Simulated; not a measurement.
SnO2 (Cassiterite):

```
Sn O
1.0
     4.73800    0.00000    0.00000
     0.00000    4.73800    0.00000
     0.00000    0.00000    3.18650
Sn O
2 4
Cartesian
  2.3690 2.3690 1.5933
  0.0000 0.0000 0.0000
  3.8240 0.9140 1.5933
  3.2830 3.2830 0.0000
  0.9140 3.8240 1.5933
  1.4550 1.4550 0.0000
```

Base run:

- Program: an electronic-structure code
- Functional: PBEsol
- Potentials or basis: all-electron LAPW, scalar-relativistic
- Cutoff: 412 eV (chosen from the basis error)
- Basis error allowed: 0.001 eV/atom
- k mesh: 6 × 6 × 8
- Occupations: fermi-dirac, width 0.05 eV
- Spin: no spin polarisation

Its results: band gap on the k mesh 1.19 eV, direct; pressure 4.7 GPa; largest force 0.208 eV/Å.

Task: The run is repeated on the same cell with these changes: functional from PBEsol to r2SCAN; basis error allowed from 0.001 eV/atom to 0.002 eV/atom. What comes out?

Result: Band gap on the k mesh 1.96 eV, direct; pressure 3.3 GPa; largest force 0.240 eV/Å.

Caveats: spin-orbit coupling is left out, which moves the levels of the heavy elements.

Wall time of the runs with 6 atoms in the input: r2SCAN band structure, 15 s on 4 threads of Intel Xeon 6975P-C (Granite Rapids); PBEsol single point, 26 s on 4 threads of AMD EPYC 7R13 (Zen 3). This isn't a like-for-like benchmark. The hosts were shared, and the program was a development build.
